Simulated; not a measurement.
# MgTe (P6_3/mmc) under several functionals

Plane-wave DFT with scalar-relativistic PAW potentials. The same structure was relaxed (cell and atoms, symmetry kept) in separate runs at each level. This form isn't the usual stable structure of the compound. No spin polarisation.

Problem. How do the levels LDA, PBE, PBEsol compare?

Solution.
| level | cutoff (eV) | k mesh | V (Å³/atom) | a (Å) | c (Å) | gap (eV) |
| --- | --- | --- | --- | --- | --- | --- |
| LDA | 420 | 9×9×4 | 24.986 | 4.137 | 6.744 | 0.77 |
| PBEsol | 420 | 6×6×4 | 25.786 | 4.183 | 6.808 | 0.83 |
| PBE | 420 | 6×6×4 | 26.702 | 4.234 | 6.878 | 0.83 |

The usual order of volumes, LDA < PBEsol < PBE, holds here (24.986, 25.786, 26.702 Å³/atom). As a rule LDA overbinds; PBEsol, built on the gradient expansion of slowly varying densities, lies between LDA and PBE; PBE's stronger gradient term for exchange weakens bonds. Each gap belongs to its own cell, so it mixes the functional's effect with that of the volume; gaps are the least found on the k mesh or on a band path.

Spin-orbit coupling is left out, which matters for the bands of heavy elements. An odd mesh misses points on the zone edge, so a gap read on it can be too wide.

Wall times with 4 atoms in the input: PBE cell relaxation, 8.1 s on one thread of Intel Xeon 6975P-C (Granite Rapids); PBEsol cell relaxation, 18 s on one thread of Arm Neoverse V1; LDA cell relaxation, 28 s on one thread (processor not recorded). This isn't a like-for-like benchmark. Some hosts were shared, and the program was a development build.
